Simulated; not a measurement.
A crystal relaxed with r2SCAN in a plane-wave code has space group Fm-3m (No. 225) and a = 6.782 Å.

```json
{"atom": "Na", "site": "8c", "x": "0.2500", "y": "0.7500", "z": "0.7500"}
{"atom": "Xx", "site": "4a", "x": "0.0000", "y": "0.0000", "z": "0.0000"}
```

The r2SCAN gap is direct at Γ: 2.67 eV. The HSE06 gap is direct at Γ: 3.00 eV. Meshes: r2SCAN 6×6×6, HSE06 4×4×4. r2SCAN's ε∞ is 3.5 in all directions.

Q: Which element is Xx?
A. O
B. S
C. Te
D. Se

A: D. Xx is Se: Na2Se (started from an entry of an open crystallographic database). Na is surrounded by 4 Se at 2.94 Å; Se is surrounded by 8 Na at 2.94 Å.

Spin-unpolarised throughout; all numbers are computed.

Spin-orbit coupling is left out.

The meshes of the hybrids are coarse, so their gaps aren't converged to the digits shown.

Time and hardware: 8 timed runs behind this (inputs of 3 atoms) needed 2.1 s to 2 min of wall time each (median 9.7 s), on 2 threads (processor not recorded). The program was a development build.
